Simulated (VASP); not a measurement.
# Ge: molecular dynamics at constant pressure, by LANGEVIN_GAMMA_L and PMASS

Ge, Fd-3m (no. 227), 216 atoms in the cell. PBE, molecular dynamics; PAW potentials Ge (PBE set).

| LANGEVIN_GAMMA_L | PMASS | Mean volume (Å³/atom) | Mean temperature of atoms and cell together (K) | Standard error of the mean temperature (K) | Relative fluctuation of the kinetic energy | Canonical value of that fluctuation |
|---|---|---|---|---|---|---|
| 5 | 5 | 24.694 | 900 | 3.8 | 0.056 | 0.056 |
| 5 | 100 | 24.695 | 900 | 3.4 | 0.056 | 0.056 |
| 5 | 1000 | 24.693 | 901 | 3.4 | 0.055 | 0.056 |
| 5 | 10000 | 24.685 | 900 | 3.4 | 0.056 | 0.056 |
| 1 | 500 | 24.695 | 900 | 3.3 | 0.056 | 0.056 |
| 50 | 500 | 24.689 | 900 | 3.6 | 0.056 | 0.056 |

Limits: the forces come from a machine-learned force field (ML_FF) trained on 32 atoms, 2x2x2 mesh in a run that isn't shown, not from a calculation at each step.

## Input of the first row

INCAR:
```
SYSTEM = Ge
  ML_LMLFF = .TRUE.
  ML_MODE = run
  IBRION = 0
  ISYM = 0
  ML_OUTBLOCK = 10
  TEBEG = 908
  TEEND = 908
  MDALGO = 3
  ISIF = 3
  LANGEVIN_GAMMA = 5
  LANGEVIN_GAMMA_L = 5
  PMASS = 5
  NSW = 20000
  POTIM = 3.0
  RANDOM_SEED = 781887 0 0
```

KPOINTS:
```
k-points
0
Gamma
  1 1 1
```

POSCAR:
```
Ge
1.0
   16.9734600000      0.0000000000      0.0000000000
    0.0000000000     16.9734600000      0.0000000000
    0.0000000000      0.0000000000     16.9734600000
Ge
216
Direct
    0.0833333333      0.0833333333      0.0833333333
    0.0833333333      0.0833333333      0.4166666667
    0.0833333333      0.0833333333      0.7500000000
    0.0833333333      0.4166666667      0.0833333333
    0.0833333333      0.4166666667      0.4166666667
    0.0833333333      0.4166666667      0.7500000000
    0.0833333333      0.7500000000      0.0833333333
    0.0833333333      0.7500000000      0.4166666667
    0.0833333333      0.7500000000      0.7500000000
    0.4166666667      0.0833333333      0.0833333333
    0.4166666667      0.0833333333      0.4166666667
    0.4166666667      0.0833333333      0.7500000000
    0.4166666667      0.4166666667      0.0833333333
    0.4166666667      0.4166666667      0.4166666667
    0.4166666667      0.4166666667      0.7500000000
    0.4166666667      0.7500000000      0.0833333333
    0.4166666667      0.7500000000      0.4166666667
    0.4166666667      0.7500000000      0.7500000000
    0.7500000000      0.0833333333      0.0833333333
    0.7500000000      0.0833333333      0.4166666667
    0.7500000000      0.0833333333      0.7500000000
    0.7500000000      0.4166666667      0.0833333333
    0.7500000000      0.4166666667      0.4166666667
    0.7500000000      0.4166666667      0.7500000000
    0.7500000000      0.7500000000      0.0833333333
    0.7500000000      0.7500000000      0.4166666667
    0.7500000000      0.7500000000      0.7500000000
    0.1666666667      0.0000000000      0.1666666667
    0.1666666667      0.0000000000      0.5000000000
    0.1666666667      0.0000000000      0.8333333333
    0.1666666667      0.3333333333      0.1666666667
    0.1666666667      0.3333333333      0.5000000000
    0.1666666667      0.3333333333      0.8333333333
    0.1666666667      0.6666666667      0.1666666667
    0.1666666667      0.6666666667      0.5000000000
    0.1666666667      0.6666666667      0.8333333333
    0.5000000000      0.0000000000      0.1666666667
    0.5000000000      0.0000000000      0.5000000000
    0.5000000000      0.0000000000      0.8333333333
    0.5000000000      0.3333333333      0.1666666667
    0.5000000000      0.3333333333      0.5000000000
    0.5000000000      0.3333333333      0.8333333333
    0.5000000000      0.6666666667      0.1666666667
    0.5000000000      0.6666666667      0.5000000000
    0.5000000000      0.6666666667      0.8333333333
    0.8333333333      0.0000000000      0.1666666667
    0.8333333333      0.0000000000      0.5000000000
    0.8333333333      0.0000000000      0.8333333333
    0.8333333333      0.3333333333      0.1666666667
    0.8333333333      0.3333333333      0.5000000000
    0.8333333333      0.3333333333      0.8333333333
    0.8333333333      0.6666666667      0.1666666667
    0.8333333333      0.6666666667      0.5000000000
    0.8333333333      0.6666666667      0.8333333333
    0.0833333333      0.2500000000      0.2500000000
    0.0833333333      0.2500000000      0.5833333333
    0.0833333333      0.2500000000      0.9166666667
    0.0833333333      0.5833333333      0.2500000000
    0.0833333333      0.5833333333      0.5833333333
    0.0833333333      0.5833333333      0.9166666667
    0.0833333333      0.9166666667      0.2500000000
    0.0833333333      0.9166666667      0.5833333333
    0.0833333333      0.9166666667      0.9166666667
    0.4166666667      0.2500000000      0.2500000000
    0.4166666667      0.2500000000      0.5833333333
    0.4166666667      0.2500000000      0.9166666667
    0.4166666667      0.5833333333      0.2500000000
    0.4166666667      0.5833333333      0.5833333333
    0.4166666667      0.5833333333      0.9166666667
[... 95 lines left out ...]
    0.2500000000      0.2500000000      0.7500000000
    0.2500000000      0.5833333333      0.0833333333
    0.2500000000      0.5833333333      0.4166666667
    0.2500000000      0.5833333333      0.7500000000
    0.2500000000      0.9166666667      0.0833333333
    0.2500000000      0.9166666667      0.4166666667
    0.2500000000      0.9166666667      0.7500000000
    0.5833333333      0.2500000000      0.0833333333
    0.5833333333      0.2500000000      0.4166666667
    0.5833333333      0.2500000000      0.7500000000
    0.5833333333      0.5833333333      0.0833333333
    0.5833333333      0.5833333333      0.4166666667
    0.5833333333      0.5833333333      0.7500000000
    0.5833333333      0.9166666667      0.0833333333
    0.5833333333      0.9166666667      0.4166666667
    0.5833333333      0.9166666667      0.7500000000
    0.9166666667      0.2500000000      0.0833333333
    0.9166666667      0.2500000000      0.4166666667
    0.9166666667      0.2500000000      0.7500000000
    0.9166666667      0.5833333333      0.0833333333
    0.9166666667      0.5833333333      0.4166666667
    0.9166666667      0.5833333333      0.7500000000
    0.9166666667      0.9166666667      0.0833333333
    0.9166666667      0.9166666667      0.4166666667
    0.9166666667      0.9166666667      0.7500000000
    0.0000000000      0.1666666667      0.1666666667
    0.0000000000      0.1666666667      0.5000000000
    0.0000000000      0.1666666667      0.8333333333
    0.0000000000      0.5000000000      0.1666666667
    0.0000000000      0.5000000000      0.5000000000
    0.0000000000      0.5000000000      0.8333333333
    0.0000000000      0.8333333333      0.1666666667
    0.0000000000      0.8333333333      0.5000000000
    0.0000000000      0.8333333333      0.8333333333
    0.3333333333      0.1666666667      0.1666666667
    0.3333333333      0.1666666667      0.5000000000
    0.3333333333      0.1666666667      0.8333333333
    0.3333333333      0.5000000000      0.1666666667
    0.3333333333      0.5000000000      0.5000000000
    0.3333333333      0.5000000000      0.8333333333
    0.3333333333      0.8333333333      0.1666666667
    0.3333333333      0.8333333333      0.5000000000
    0.3333333333      0.8333333333      0.8333333333
    0.6666666667      0.1666666667      0.1666666667
    0.6666666667      0.1666666667      0.5000000000
    0.6666666667      0.1666666667      0.8333333333
    0.6666666667      0.5000000000      0.1666666667
    0.6666666667      0.5000000000      0.5000000000
    0.6666666667      0.5000000000      0.8333333333
    0.6666666667      0.8333333333      0.1666666667
    0.6666666667      0.8333333333      0.5000000000
    0.6666666667      0.8333333333      0.8333333333
```

Commands:
```
cat potpaw_PBE.64/Ge/POTCAR > POTCAR
cp ../ML_FF ML_FF
mpirun -np 8 vasp_std > vasp.out
```

Changes of the last row against the first:
```
- LANGEVIN_GAMMA_L = 5
- PMASS = 5
+ LANGEVIN_GAMMA_L = 50
+ PMASS = 500
```

VASP 6.6.1 took 140 s on 8 cores (Intel Xeon Platinum 8259CL @ 2.50GHz (Skylake/Cascade Lake)), a shared host.
